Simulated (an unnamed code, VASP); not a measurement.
# Cross-check of Ti33O64 (start site: Ti_i (4-fold void)) between VASP and the unnamed code

Wanted: the spread between two codes on one cell, functional and k mesh. The structure shown is the end of the unnamed-code relaxation below.

Main program and level: unnamed code; plane waves, with VASP 6.6.1 beside it; r2SCAN.

## 1. The starting structure

The cell holds 97 atoms: 33 Ti and 64 O. Cell: a = 10.684 Å, b = 10.684 Å, c = 9.593 Å, α = 90.0°, β = 90.0°, γ = 90.0°. It derives from TiO2 (TiO2 (I4_1/amd)). Nearest the centre at fractional (0.525, 0.475, 0.410): Ti33 at 0.58 Å, O86 at 1.44 Å, O75 at 1.79 Å, O82 at 2.01 Å, O37 at 2.01 Å, O60 at 2.40 Å, Ti29 at 2.61 Å, Ti8 at 2.61 Å. The cell carries charge +4.

## 2. The unnamed code: relaxation, r2SCAN

The unnamed code runs on its PAW soft_1 files.

This run makes the geometry at which the two programs are then compared.

Input file input.yaml:

```yaml
crystal:
  lattice:
    - [3.77722781, 3.77722781, 0.0]
    - [-3.77722781, 3.77722781, 0.0]
    - [0.0, 0.0, 9.59309384]
  atoms:
    - { symbol: Ti, position: [0.0, 0.0, 0.0] }
    - { symbol: Ti, position: [0.0, 0.5, 0.5] }
    - { symbol: Ti, position: [0.5, 0.0, 0.5] }
    - { symbol: Ti, position: [0.5, 0.5, 0.0] }
    - { symbol: Ti, position: [0.25, 0.25, 0.25] }
    - { symbol: Ti, position: [0.25, 0.75, 0.75] }
    - { symbol: Ti, position: [0.75, 0.25, 0.75] }
    - { symbol: Ti, position: [0.75, 0.75, 0.25] }
    - { symbol: O, position: [0.25, 0.25, 0.45716038] }
    - { symbol: O, position: [0.25, 0.75, 0.95716038] }
    - { symbol: O, position: [0.75, 0.25, 0.95716038] }
    - { symbol: O, position: [0.75, 0.75, 0.45716038] }
    - { symbol: O, position: [0.0, 0.0, 0.20716038] }
    - { symbol: O, position: [0.0, 0.5, 0.70716038] }
    - { symbol: O, position: [0.5, 0.0, 0.70716038] }
    - { symbol: O, position: [0.5, 0.5, 0.20716038] }
    - { symbol: O, position: [0.25, 0.25, 0.04283962] }
    - { symbol: O, position: [0.25, 0.75, 0.54283962] }
    - { symbol: O, position: [0.75, 0.25, 0.54283962] }
    - { symbol: O, position: [0.75, 0.75, 0.04283962] }
    - { symbol: O, position: [0.0, 0.0, 0.79283962] }
    - { symbol: O, position: [0.0, 0.5, 0.29283962] }
    - { symbol: O, position: [0.5, 0.0, 0.29283962] }
    - { symbol: O, position: [0.5, 0.5, 0.79283962] }
  supercell: [2, 2, 1]
  defects:
    - { interstitial: { symbol: Ti, position: [0.525047, 0.474953, 0.409533] } }
total_charge: 4
basis:
  ecutwfc: 500
  xc_grid: 2
hamiltonian:
  xc: r2scan
  pseudopotentials: { kind: paw, paw: { folder: soft_1 } }
kpoints:
  mp_grid: { grid: [1, 1, 1], shift: [0.25, 0.25, 0.25] }
scf:
  occupations: { method: fixed }
  max_iter: 80
output:
  forces: true
  charged_corrections: { epsilon: [6.86, 6.86, 6.3], static_epsilon: [65.68, 65.68, 30.22] }
relax:
  f_tol: 0.02
  max_steps: 80
  random_displacement: { amplitude: 0.05, seed: 8093 }
checkpoint:
  write: "../qp4.relax.run"
  compress: false
  write_wavefunctions: true
  write_every: 100000
```

Launch:

```console
dft run input.yaml --threads 32 --pin off --max-ram 56524MiB --backend cuda --events-out ev --progress --plain --runs-dir out --max-vram 78GiB
```

The program printed:

```text
Engine: dft, aarch64-unknown-linux-gnu
[...]
Pseudopotential: Ti, paw, valence charge 12, recommended cutoff 500 eV (meta_gga), soft_1/Ti.paw
Pseudopotential: O, paw, valence charge 6, recommended cutoff 500 eV (meta_gga), soft_1/O.paw
Functional definition: r2SCAN
[...]
Crystal: 97 atoms, lattice volume = 1094.952 Å³
Basis set: ecut = 500 eV, 27819 PW (Γ), exchange–correlation on 160×160×144 points (8 copies of the dense FFT grid, shifted against one another)
Bands: 485, of which v1, the nominal top of the filled ones, is band 388 counted from 1 (387 counted from 0)
[...]
k-points: 1
[...]
Functional: x = r2scan, c = r2scan; τ floored in thin density (d = 2e-4 eV/Å³)
[...]
SCF iter   2: F=—  HF=-119245.776369 eV  |F-HF|=—  |Δ(HF+E_count)|=    1.85e1  Δρ=7.96e-2  dr2=1.12e2  dr2_τ=1.00e1  ethr=3.10e-3  ⟨swp⟩=3.0  Hψ=1236  notcnv=0  defer=94
[...]
SCF 1 converged in 27 iterations: F = -119217.911598 eV  dr2 = 4.56e-8
[...]
relax step   1: F+E_penalty+E_count = -119217.91159751 eV  Δ(F+E_penalty+E_count) = +0.000e0 eV  max|allowed force component| = 7.415e0 eV/Å  Δτ_max = 0.0000 Å  (27 SCF iters, dr2 threshold 1.00e-5 eV [...]
[...]
SCF iter   2: F=—  HF=-119225.268052 eV  |F-HF|=—  |Δ(HF+E_count)|=    2.17e0  Δρ=7.40e-3  dr2=3.98e-1  dr2_τ=6.63e-2  ethr=3.22e-4  ⟨swp⟩=3.0  Hψ=1308  notcnv=0  defer=95
[...]
SCF iter   8: F=-119225.248011 eV  HF=-119225.248015 eV  |F-HF|=4.29e-6  |Δ(HF+E_count)|=   1.07e-5  Δρ=3.95e-5  dr2=1.92e-5  dr2_τ=1.71e-6  ethr=1.29e-8  ⟨swp⟩=2.0  Hψ=1622  notcnv=0
SCF 2 converged in 8 iterations: F = -119225.248011 eV  dr2 = 1.92e-5
[...]
relax step   8: F+E_penalty+E_count = -119228.33796312 eV  Δ(F+E_penalty+E_count) = -3.717e-3 eV  max|allowed force component| = 1.561e-2 eV/Å  Δτ_max = 0.0111 Å  (8 SCF iters, accepted)
[...]
SCF converged after 2 iterations
[...]
```

Elapsed: 9.9 s, on 1 × NVIDIA GB200 (shared by up to 2 runs) with 32 threads of Arm Neoverse V2, shared host; peak memory 2.1 GiB.

Reading the cycles: dr2 is the Hartree energy of the density residual (eV), the measure of convergence; HF is the Harris–Foulkes estimate of the energy, which meets the free energy F at convergence.

## 3. VASP: single point, r2SCAN

The same cell, functional and mesh now go to VASP, with its own data sets.

Lines of VASP's logs that name or quote its potential files are left out.

Input file INCAR:

```
SYSTEM = Ti33O64
PREC = Accurate
ENCUT = 580
EDIFF = 1E-06
NELM = 120
ISMEAR = 0
SIGMA = 0.01
LREAL = Auto
ALGO = Normal
METAGGA = R2SCAN
LASPH = .TRUE.
NELECT = 776
NBANDS = 456
LORBIT = 11
LWAVE = .FALSE.
LCHARG = .FALSE.
ISIF = 2
ISYM = 0
GGA_COMPAT = .FALSE.
EFERMI = MIDGAP
LMIXTAU = .TRUE.
NCORE = 2
```

Input file POSCAR:

```
Ti33O64
1.0
    7.5544556200      7.5544556200      0.0000000000
   -7.5544556200      7.5544556200      0.0000000000
    0.0000000000      0.0000000000      9.5930938400
Ti O
33 64
Direct
    0.0002980000      0.9993180000      0.9968700000
    0.9995550000      0.2438600000      0.4994100000
[... 5 atom lines left out ...]
    0.3650000000      0.3640100000      0.2448800000
[... 2 atom lines left out ...]
    0.2292000000      0.4981000000      0.5004900000
[... 1 atom line left out ...]
    0.1248900000      0.6244800000      0.2464300000
[... 1 atom line left out ...]
    0.3691400000      0.6304000000      0.7524000000
    0.3750600000      0.8746500000      0.2464300000
[... 1 atom line left out ...]
    0.4990800000      0.2281600000      0.5005500000
[... 2 atom lines left out ...]
    0.6254500000      0.1239500000      0.2464200000
    0.6313400000      0.3682000000      0.7523800000
[... 1 atom line left out ...]
    0.8755800000      0.3740900000      0.2464200000
    0.5002600000      0.4992800000      0.9806800000
    0.5014900000      0.7703800000      0.5004900000
    0.7714100000      0.5005000000      0.5005300000
[... 1 atom line left out ...]
    0.6355000000      0.6345400000      0.2448700000
[... 3 atom lines left out ...]
    0.5003000000      0.4992600000      0.4556800000
[... 3 atom lines left out ...]
    0.3744800000      0.3734400000      0.4648400000
[... 3 atom lines left out ...]
    0.2471100000      0.2461700000      0.2047200000
[... 1 atom line left out ...]
    0.1190200000      0.3740900000      0.5423600000
    0.3751000000      0.1179800000      0.5423500000
    0.3820200000      0.3810100000      0.0513800000
[... 4 atom lines left out ...]
    0.1275600000      0.6306700000      0.4581300000
[... 1 atom line left out ...]
    0.3741700000      0.6251900000      0.9521800000
    0.3689100000      0.8720100000      0.4581400000
[... 2 atom lines left out ...]
    0.2473300000      0.5037700000      0.7029400000
    0.2545600000      0.7450000000      0.2056600000
[... 2 atom lines left out ...]
    0.3865900000      0.6130000000      0.5319600000
[... 3 atom lines left out ...]
    0.2439000000      0.4927200000      0.2959900000
[... 1 atom line left out ...]
    0.6316800000      0.1265800000      0.4581100000
    0.6261700000      0.3732100000      0.9521900000
[... 1 atom line left out ...]
    0.8729900000      0.3679000000      0.4581400000
[... 1 atom line left out ...]
    0.5047400000      0.2463400000      0.7029400000
[... 1 atom line left out ...]
    0.7460300000      0.2535200000      0.2056400000
[... 1 atom line left out ...]
    0.6139800000      0.3856100000      0.5320400000
[... 3 atom lines left out ...]
    0.4937800000      0.2429700000      0.2959800000
[... 1 atom line left out ...]
    0.7519200000      0.2477800000      0.7897600000
    0.6261300000      0.6251100000      0.4648000000
[... 3 atom lines left out ...]
    0.5002100000      0.4993400000      0.2647100000
    0.4958500000      0.7522500000      0.7029600000
    0.7532400000      0.4948900000      0.7029500000
    0.7533700000      0.7524100000      0.2046800000
    0.6184700000      0.6174800000      0.0513800000
    0.6254600000      0.8805900000      0.5423600000
    0.8816100000      0.6244700000      0.5423600000
[... 1 atom line left out ...]
    0.5003700000      0.4993700000      0.7880300000
    0.5068400000      0.7556700000      0.2959900000
    0.7565800000      0.5057700000      0.2959800000
    0.7469900000      0.7460100000      0.7928600000
```

Input file KPOINTS:

```
Points of the shifted mesh
1
Reciprocal
 0.2500000000  0.2500000000  0.2500000000 1
```

PAW data sets: Ti_sv and O (PBE family, release 64).

Launch:

```console
mpirun -np 8 vasp_std
```

The program printed:

```text
[banner, memory and clock lines left out]
running    8 mpi-ranks, on    1 nodes
[...]
|                                                                             |
|               ----> ADVICE to this user running VASP <----                  |
|                                                                             |
|     You enforced a specific xc type in the INCAR file but a different       |
|     [... a line on the potential file left out ...]
|     I HOPE YOU KNOW WHAT YOU ARE DOING!                                     |
|                                                                             |

 LDA part: xc-table for (None), standard interpolation
 POSCAR, INCAR and KPOINTS ok, starting setup
[...]
entering main loop
       N       E                     dE             d eps       ncg     rms          rms(c)
DAV:   1     0.143291215865E+05    0.14329E+05   -0.40348E+05   912   0.221E+03
DAV:   2     0.196026896354E+04   -0.12369E+05   -0.11910E+05   912   0.700E+02
DAV:   3    -0.128116271699E+04   -0.32414E+04   -0.31310E+04  1120   0.305E+02
DAV:   4    -0.163568730304E+04   -0.35452E+03   -0.35348E+03  1288   0.107E+02
DAV:   5    -0.166907130308E+04   -0.33384E+02   -0.33365E+02  1480   0.263E+01BRMIX: very serious problems
 the old and the new charge density differ
 old charge density:   780.00000 new  776.00001
    0.133E+02
DAV:   6    -0.127206505882E+04    0.39701E+03   -0.13708E+03  1272   0.108E+02    0.483E+01
DAV:   7    -0.119044059191E+04    0.81624E+02   -0.13131E+02  1096   0.223E+01    0.224E+01
DAV:   8    -0.124085353750E+04   -0.50413E+02   -0.22632E+01  1128   0.126E+01    0.978E+00
DAV:   9    -0.114199506065E+04    0.98858E+02   -0.24529E+01   992   0.123E+01    0.636E+00
[...]
DAV:  24    -0.115634020414E+04    0.54682E-05   -0.33699E-06   776   0.429E-03    0.456E-03
DAV:  25    -0.115634020906E+04   -0.49182E-05   -0.18794E-06   600   0.378E-03    0.327E-03
DAV:  26    -0.115634021005E+04   -0.98188E-06   -0.20158E-06   680   0.298E-03
   1 F= -.11563402E+04 E0= -.11563402E+04  d E =0.000000E+00
```

From OUTCAR (step 3):

```text
  FREE ENERGIE OF THE ION-ELECTRON SYSTEM (eV)
  ---------------------------------------------------
  free  energy   TOTEN  =     -1156.3402100451 eV

  energy  without entropy=    -1156.3402100451  energy(sigma->0) =    -1156.34021005
```

The cell is charged against a uniform background.

The run ends at a pressure of -2.21 GPa, with forces up to 0.13 eV/Å.

## 4. Comparison

Known differences besides the potentials themselves: VASP keeps PBE cores, the unnamed code makes them for the functional; fixed occupations in the unnamed code, narrow Gaussian smearing in VASP; the cutoff is 500 eV in the unnamed code and 580 eV in VASP (PREC = Accurate, projectors in real space); in our runs with r2SCAN, forces from VASP's data set Ti_sv part from the unnamed code's all-electron ones, so neither program is the reference here. Total energies have different zeros and are not compared.

Compared:

```tsv
quantity	unnamed code	VASP	difference
gap on the k mesh (eV)	2.968	2.985	-0.018
```

Forces on 7 of the 97 atoms, those with the largest forces and the largest differences (eV/Å; atoms numbered as in POSCAR):

```tsv
atom	unnamed code x, y, z	VASP x, y, z
Ti11	-0.001, 0.000, 0.004	0.085, 0.088, 0.001
Ti18	-0.003, 0.005, 0.000	-0.087, 0.097, -0.005
Ti25	0.001, 0.004, 0.008	0.003, 0.002, 0.131
Ti26	-0.002, -0.001, 0.003	0.084, -0.090, 0.000
Ti27	-0.001, -0.005, 0.000	-0.087, -0.096, -0.005
O86	0.003, -0.001, 0.001	0.002, -0.002, -0.127
O94	-0.003, -0.001, 0.006	-0.004, -0.001, -0.131
```

The forces differ by 34 meV/Å r.m.s., where the r.m.s. force is 0.003 eV/Å in the unnamed code and 0.034 eV/Å in VASP: the atoms lie near their places of rest in the unnamed code, so a percentage would say little (all taken over all components). A gap on the mesh is an upper bound, since the band edges may lie between its points. The cell carries a charge of +4 e against a uniform background, so its pressure also hangs on how the neutralising background is counted, and in a defect's cell a gap may be the spacing between its levels.

## 5. What came out

- r.m.s. force difference (single point, r2SCAN): 34 meV/Å

What this shows: The r.m.s. force difference is 34 meV/Å (single point, r2SCAN), beyond the 12 meV/Å picked in this series as the mark of a large difference. What causes the difference of the single point, r2SCAN pair stays open here. Such differences can come from data sets, numerical settings and the points named under the comparisons, not from the functional's error against experiment.

[Lines on the potential files, build, host, timing and source positions are cut from VASP's logs without a mark.]

[Logs are printed without paths, hosts, clocks, repeated set-up lines and the standing remarks that a program may print on its own settings, such as how far it seeks lower states.]

[Hosts, paths, dates, database ids (printed as entryN), source tags and the programs' standing remarks are cut or masked in the printed files.]

[VASP runs that did not converge can be left out without a line of their own.]
